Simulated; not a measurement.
A 6-atom cell of RbOH (Cmc2_1) from a materials database, relaxed with r2SCAN, was run under altered settings. All numbers are computed, without spin polarisation but where a row says otherwise.

```
Rb H O
1.0
     2.05953   -5.41861    0.00000
     2.05953    5.41861    0.00000
     0.00000    0.00000    4.21886
Rb H O
2 2 2
Direct
  0.63800 0.36200 0.26194
  0.36200 0.63800 0.76194
  0.96575 0.03425 0.39454
  0.03425 0.96575 0.89454
  0.89965 0.10035 0.23891
  0.10035 0.89965 0.73891
```

The base run's other keys:
```yaml
kpoints:
  mp_grid: { grid: [4, 4, 4] }
hamiltonian:
  xc: pbe
scf:
  occupations: { method: fixed }
  n_extra_bands: 5
```

It takes 6 iterations with 1831 plane waves at 420 eV and 21 k points, and leaves a mean stress of +1.98 GPa. The gap over this mesh is 3.710 eV. It ran on 4 threads of Arm Neoverse N1, on a shared host.

Outcomes, with energy and stress as changes against the base:
```csv
setting,outcome,ΔF (meV/atom),Δ mean stress (GPa),gap on the mesh (eV),iterations,wall time
scf.occupations: methfessel_paxton 0.2,converged,0.0,0.00,3.710,6,2.2 s
scf.occupations: gaussian 0.2,converged,0.0,0.00,3.710,6,2.2 s
"kpoints.mp_grid.grid: [2, 2, 2]",converged,+3.2,-0.02,3.699,6,0.86 s
scf.mixing.beta: 0.05,converged,0.0,0.00,3.710,9,2.7 s
accuracy: high,converged,0.0,0.00,3.710,8,2.9 s
basis.ecutwfc: 250,"converged, warned",+641,-0.53,3.611,8,1.3 s
scf.occupations: methfessel_paxton 0.05,converged,0.0,0.00,3.710,6,2.2 s
scf.n_extra_bands: 0,converged,0.0,0.00,3.711,6,2 s
scf.n_extra_bands: 1,converged,0.0,0.00,3.711,6,2 s
scf.occupations: fermi_dirac 0.2,converged,0.0,0.00,3.710,6,2.2 s
basis.ecutrho_ratio: 8,converged,0.0,0.00,3.710,6,2.4 s
scf.convergence.dr2_threshold: 1.0,"converged, warned",0.0,0.0,3.711,6,2.5 s
```
A dash marks a value that wasn't obtained or can't be compared. Stress is positive in compression. The base took 2.2 s.

- kpoints.mp_grid.grid: [2, 2, 2]. The free energy moves by +3.2 meV an atom, the mean stress by -0.02 GPa and the gap on the mesh by -0.011 eV (to 3.699). The mesh is too coarse.
- basis.ecutwfc: 250. 843 plane waves in place of 1831. The free energy moves by +641 meV an atom, the mean stress by -0.53 GPa and the gap on the mesh by -0.100 eV (to 3.611). The basis is too small: these are errors of the cutoff. Warned: cutoff below recommended.
- scf.convergence.dr2_threshold: 1.0. It converges in 6 iterations, as the base does. Even so loose a threshold leaves the results unchanged here, which can't be counted on. Warned: force scf threshold loose, stress scf threshold loose.

Within 1 meV an atom, 0.1 GPa and 0.005 eV of the base stay: scf.occupations: methfessel_paxton 0.2; scf.occupations: gaussian 0.2; scf.mixing.beta: 0.05; accuracy: high; scf.occupations: methfessel_paxton 0.05; scf.n_extra_bands: 0; scf.n_extra_bands: 1; scf.occupations: fermi_dirac 0.2; basis.ecutrho_ratio: 8; scf.convergence.dr2_threshold: 1.0.
